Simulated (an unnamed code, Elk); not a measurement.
## Do two all-electron codes agree on GaIr?

```
CELL_PARAMETERS angstrom
3.02850 0.00000 0.00000
0.00000 3.02850 0.00000
0.00000 0.00000 3.02850
ATOMIC_POSITIONS crystal
Ga 0.00000 0.00000 0.00000
Ir 0.50000 0.50000 0.50000
```

Atoms are numbered in the order listed.

The cell is the one relaxed in the Materials Project (mp-11388), not relaxed further here; entries there can be hypothetical.

No spin–orbit coupling, which matters for the heavy atoms here.

Levels of theory: DFT, PBE, all-electron LAPW, scalar-relativistic (unnamed code); DFT, PBE, all-electron APW+lo, Dirac cores, scalar-relativistic bands (Elk 11.2.3 with local patches).

For LAPW: a Γ-centred 12×12×12 k mesh, Fermi–Dirac smearing of 0.08 eV, basis error target 1 meV/atom, no spin polarisation. Elk uses a Γ-centred 11×11×11 k mesh, Fermi–Dirac smearing of 0.0816 eV, R·Kmax = 8 on the mean sphere radius, lmax = 10.

Levels are in eV from the Fermi level of each run, named by the unnamed code's filling and matched by band index.

(1) Give the gap or its absence and band levels at some symmetry points as each program finds them.

(2) How closely do the listed levels (all under 8 eV) agree, and where least?

Results:

(1) Gap: none: bands cross the Fermi level, a metal.
| quantity | unnamed code | Elk | difference |
| --- | --- | --- | --- |
| third level below zero at R (0.500, 0.500, 0.500) | -1.713 | -1.731 | -0.018 |
| highest filled level at R (0.500, 0.500, 0.500) | -0.086 | -0.082 | +0.004 |
| lowest empty level at R (0.500, 0.500, 0.500) | 3.444 | 3.434 | -0.010 |
| third level below zero at Γ (0.000, 0.000, 0.000) | -1.456 | -1.452 | +0.004 |
| lowest empty level at Γ (0.000, 0.000, 0.000) | 3.785 | 3.775 | -0.010 |
| third level below zero at M (0.500, 0.500, 0.000) | -2.609 | -2.606 | +0.003 |
| highest filled level at M (0.500, 0.500, 0.000) | -0.189 | -0.182 | +0.007 |
| lowest empty level at M (0.500, 0.500, 0.000) | 2.809 | 2.804 | -0.005 |

(2) On average within 8 meV; the largest difference is 18 meV, for the third level below zero at R (0.500, 0.500, 0.500). Mesh, smearing or basis can differ between the runs, so the differences give a measure of numerical error and don't rank the programs.

Wall-clock times with 2 atoms in the input: unnamed code, 21 s on one thread (processor not recorded). Some hosts were shared with other jobs. The unnamed code was a development build.
